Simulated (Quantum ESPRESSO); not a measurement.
SrFeO3:

```
Sr Fe O
1.0
     3.82881    0.00000    0.00000
     0.00000    3.82881    0.00000
     0.00000    0.00000    3.82881
Sr Fe O
1 1 3
Direct
  0.00000 0.00000 0.00000
  0.50000 0.50000 0.50000
  0.50000 0.50000 0.00000
  0.50000 0.00000 0.50000
  0.00000 0.50000 0.50000
```

The cell is a database's computed one.

Base run:

- Program: Quantum ESPRESSO 7.5
- Functional: LDA
- Potentials or basis: GBRV 1.5 LDA
- Cutoff: 762 eV
- Density cutoff: 6095 eV
- k mesh: 7 × 7 × 7
- Occupations: fermi-dirac, width 0.05 eV
- Spin: collinear spin, ferromagnetic start
- Starting moments: [0.0, 3.0, 0.0, 0.0, 0.0] μB

Its results: band gap on the k mesh none (metal or under the smearing width); pressure -12.2 GPa; net moment 3.26 μB per cell; site moments Sr +0.01; Fe +2.50; O +0.15 μB.

Problem. The run is repeated on the same cell with these changes: functional from LDA to PBEsol; potentials or basis from GBRV 1.5 LDA to GBRV 1.5 PBEsol. What comes out?

Solution. Band gap on the k mesh none (metal or under the smearing width); pressure -4.5 GPa; net moment 3.60 μB per cell; site moments Sr +0.01; Fe +2.77; O +0.16 μB.

Caveats: a cell with one magnetic atom can't hold antiferromagnetic order, which such compounds often take; semilocal functionals often make such compounds metallic where correlation or magnetic order opens a gap, which also shifts bond lengths; some levels on the path didn't converge (some runs).

Wall time of the runs with 5 atoms in the input: LDA band structure, 77 s; PBEsol band structure, 88 s. They ran on 2 MPI ranks of Intel Xeon 6975P-C (Granite Rapids). Each time covers all that its run computed. The hosts were shared with other jobs, which can slow a run.
